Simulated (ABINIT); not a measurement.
# TiNi (Pm-3m) in ABINIT: reference runs

How does TiNi come out in PBE? The cell is run as given.

All numbers are computed with ABINIT 10.8.3 (patched build); they aren't measurements. Logs are shortened: lines on timing, memory, paths and dates and some standing lists are left out, and cuts for length are marked. The log counts tension as positive stress, the text compression.

## (1) Starting point

It takes space group Pm-3m (No. 221, cubic). Conventional cell: a = 2.988 Å, b = 2.988 Å, c = 2.988 Å, α = 90.00°, β = 90.00°, γ = 90.00°. Ni (site symmetry m-3m) has 8 Ti at 2.59 Å as nearest neighbours. Ti (site symmetry m-3m) is surrounded by 8 Ni at 2.59 Å.

The cell comes from a database or a generator and needn't be the stable form of this composition.

## (2) Single point, PBE, collinear spin, ferromagnetic start

Input file run.abi:

```
# Pseudopotentials
pp_dirpath "./"
pseudos "Ni.GGA_PBE-JTH.xml, Ti.GGA_PBE-JTH.xml"

# Structure
structure "poscar:POSCAR"
natom 2

# Plane-wave basis
ecut 816.341587 eV
pawecutdg 52.0

# k points
kptopt 1
ngkpt 9 9 9
nshiftk 1
shiftk 0.0 0.0 0.0

# Exchange and correlation
ixc 11

# Bands and occupations
nband 20
occopt 3
tsmear 0.00183747

# Spin
nsppol 2
spinat
     0.0000000000     0.0000000000     1.0000000000
     0.0000000000     0.0000000000     1.0000000000

# SCF cycle
nstep 100
tolvrs 1.0e-9

# Output
iomode 3
prtwf 0
prtden 0
prteig 0
prtebands 0
enunit 1
```

Input file POSCAR:

```
TiNi
1.0
    2.9880661300      0.0000000000      0.0000000000
    0.0000000000      2.9880661300      0.0000000000
    0.0000000000      0.0000000000      2.9880661300
Ni Ti
1 1
Direct
    0.0000000000      0.0000000000      0.0000000000  Ni
    0.5000000000      0.5000000000      0.5000000000  Ti
```

Potentials or basis: JTH PAW PBE v2.0.

Command:

```
> abinit run.abi > log 2>&1
```

run.abo:

```text
.Version 10.8.3 of ABINIT
 Symmetries : space group Pm -3 m (#221); Bravais cP (primitive cubic)
================================================================================
 Values of the parameters that define the memory need of the present run
     intxc =       0    ionmov =       0      iscf =      17    lmnmax =      18
     lnmax =       6     mgfft =      30  mpssoang =       3    mqgrid =    3001
     natom =       2  nloc_mem =       2    nspden =       2   nspinor =       1
    nsppol =       2      nsym =      48    n1xccc =       1    ntypat =       2
    occopt =       3   xclevel =       2
       mpw =        1426          nfft =       27000          nkpt =          35
 PAW method is used; the additional fine FFT grid is defined by:
   mgfftf=        40    nfftf =     64000
================================================================================
================================================================================

--------------------------------------------------------------------------------
------------- Echo of variables that govern the present computation ------------
--------------------------------------------------------------------------------
 -outvars: echo values of preprocessed input variables --------
            acell      1.0000000000E+00  1.0000000000E+00  1.0000000000E+00 Bohr
              amu      5.86900000E+01  4.78800000E+01
             ecut      3.00000000E+01 Hartree
           enunit           1
              ixc          11
         kptrlatt        9    0    0      0    9    0      0    0    9
          kptrlen      5.08196397E+01
            natom           2
            nband          20
            ngfft          30      30      30
          ngfftdg          40      40      40
             nkpt          35
           nspden           2
           nsppol           2
            nstep         100
             nsym          48
           ntypat           2
           occopt           3
        pawecutdg      5.20000000E+01 Hartree
         pawxcdev           0
           prtden           0
        prtebands           0
           prteig           0
            prtwf           0
            rprim      5.6466266318E+00  0.0000000000E+00  0.0000000000E+00
                       0.0000000000E+00  5.6466266318E+00  0.0000000000E+00
                       0.0000000000E+00  0.0000000000E+00  5.6466266318E+00
          spgroup         221
           spinat      0.0000000000E+00  0.0000000000E+00  1.0000000000E+00
                       0.0000000000E+00  0.0000000000E+00  1.0000000000E+00
           tolvrs      1.00000000E-09
           tsmear      1.83747000E-03 Hartree
            typat      1  2
           useylm           1
           xangst      0.0000000000E+00  0.0000000000E+00  0.0000000000E+00
                       1.4940330650E+00  1.4940330650E+00  1.4940330650E+00
[... 158 lines left out ...]
    1      0.00000000000000     0.00000000000000     0.00000000000000
    2      1.49403306500000     1.49403306500000     1.49403306500000

 cartesian forces (hartree/bohr) at end:
    1     -0.00000000000000    -0.00000000000000    -0.00000000000000
    2     -0.00000000000000    -0.00000000000000    -0.00000000000000
 frms,max,avg= 0.0000000E+00 0.0000000E+00   0.000E+00  0.000E+00  0.000E+00 h/b

 cartesian forces (eV/Angstrom) at end:
    1     -0.00000000000000    -0.00000000000000    -0.00000000000000
    2     -0.00000000000000    -0.00000000000000    -0.00000000000000
 frms,max,avg= 0.0000000E+00 0.0000000E+00   0.000E+00  0.000E+00  0.000E+00 e/A
 length scales=  1.000000000000  1.000000000000  1.000000000000 bohr
              =  0.529177210544  0.529177210544  0.529177210544 angstroms
 Fermi (or HOMO) energy (eV) =  10.11214   Average Vxc (eV)= -12.20068
 Eigenvalues (   eV  ) for nkpt=  35  k points, SPIN UP:
 kpt#   1, nband= 20, wtk=  0.00137, kpt=  0.0000  0.0000  0.0000 (reduced coord)
 -93.49237  -53.87090  -53.87090  -53.87090  -47.03092  -23.14038  -23.14038  -23.14038
   2.21659    6.17509    6.17509    8.09367    8.09367    8.09367   10.55341   10.55341
  12.70728   12.70728   12.70728   18.76385
 prteigrs : prtvol=0 or 1, do not print more k-points.

 Eigenvalues (   eV  ) for nkpt=  35  k points, SPIN DOWN:
 kpt#   1, nband= 20, wtk=  0.00137, kpt=  0.0000  0.0000  0.0000 (reduced coord)
 -93.49235  -53.87088  -53.87088  -53.87088  -47.03089  -23.14035  -23.14035  -23.14035
   2.21660    6.17511    6.17511    8.09368    8.09368    8.09368   10.55345   10.55345
  12.70731   12.70731   12.70731   18.76386
 prteigrs : prtvol=0 or 1, do not print more k-points.

--- !EnergyTerms
iteration_state     : {dtset: 1, }
comment             : Components of total free energy in Hartree
kinetic             :  3.66897891351086E+01
hartree             :  5.71519596282525E+01
xc                  : -9.93369907467413E+00
Ewald energy        : -1.48255911770368E+02
psp_core            :  7.91290444060563E+00
local_psp           : -1.67071553447079E+02
PAW spherical_terms : -6.02857746728933E+00
internal            : -2.29535088555444E+02
'-kT*entropy'       : -1.07944773938894E-03
total_energy        : -2.29536168003183E+02
total_energy_eV     : -6.24599732495700E+03
...

--- !EnergyTermsDC
iteration_state     : {dtset: 1, }
comment             : '"Double-counting" decomposition of free energy'
band_energy         : -2.34594033768204E+01
Ewald energy        : -1.48255911770368E+02
psp_core            :  7.91290444060563E+00
xc_dc               : -5.47595197957406E+01
PAW spherical_terms : -1.09731452384832E+01
internal            : -2.29535075740807E+02
'-kT*entropy'       : -1.07944773938894E-03
total_energy_dc     : -2.29536155188546E+02
total_energy_dc_eV  : -6.24599697625297E+03
...

--- !EnergyTermsWithPAWCore
iteration_state     : {dtset: 1, }
comment             : 'Components of total free energy, including PAW core contributions'
Total energy        : -2.37462375110315E+03
Total energy DC     : -2.37462373828851E+03
Total energy (eV)   : -6.46168040801481E+04
Total energy DC (eV): -6.46168037314441E+04
...

 Cartesian components of stress tensor (hartree/bohr^3)
  sigma(1 1)=  5.13668643E-05  sigma(3 2)=  0.00000000E+00
  sigma(2 2)=  5.13668643E-05  sigma(3 1)=  0.00000000E+00
  sigma(3 3)=  5.13668643E-05  sigma(2 1)=  0.00000000E+00

-Cartesian components of stress tensor (GPa)         [Pressure= -1.5113E+00 GPa]
- sigma(1 1)=  1.51126533E+00  sigma(3 2)=  0.00000000E+00
- sigma(2 2)=  1.51126533E+00  sigma(3 1)=  0.00000000E+00
- sigma(3 3)=  1.51126533E+00  sigma(2 1)=  0.00000000E+00

== END DATASET(S) ==============================================================
================================================================================

 -outvars: echo values of variables after computation  --------
            acell      1.0000000000E+00  1.0000000000E+00  1.0000000000E+00 Bohr
           etotal     -2.2953615519E+02
            fcart     -0.0000000000E+00 -0.0000000000E+00 -0.0000000000E+00
                      -0.0000000000E+00 -0.0000000000E+00 -0.0000000000E+00
            rprim      5.6466266318E+00  0.0000000000E+00  0.0000000000E+00
                       0.0000000000E+00  5.6466266318E+00  0.0000000000E+00
                       0.0000000000E+00  0.0000000000E+00  5.6466266318E+00
           strten      5.1366864344E-05  5.1366864344E-05  5.1366864344E-05
                       0.0000000000E+00  0.0000000000E+00  0.0000000000E+00
           xangst      0.0000000000E+00  0.0000000000E+00  0.0000000000E+00
                       1.4940330650E+00  1.4940330650E+00  1.4940330650E+00
             xred      0.0000000000E+00  0.0000000000E+00  0.0000000000E+00
                       5.0000000000E-01  5.0000000000E-01  5.0000000000E-01
 Calculation completed.
```

Wall time 2 min (1 thread of Arm Neoverse V2, shared host); peak memory 0.17 GiB.

What came out:

- Free energy: -6245.9970 eV
- Band gap on the k mesh: none (metal or under the smearing width)
- Net moment: 0.00 μB per cell
- Valence electrons inside the program's atomic spheres: Ni 15.87; Ti 10.20

Caveat: the cutoff is too short for stress, so the log's stress isn't used; small starting moments can end in a higher magnetic state in this program.
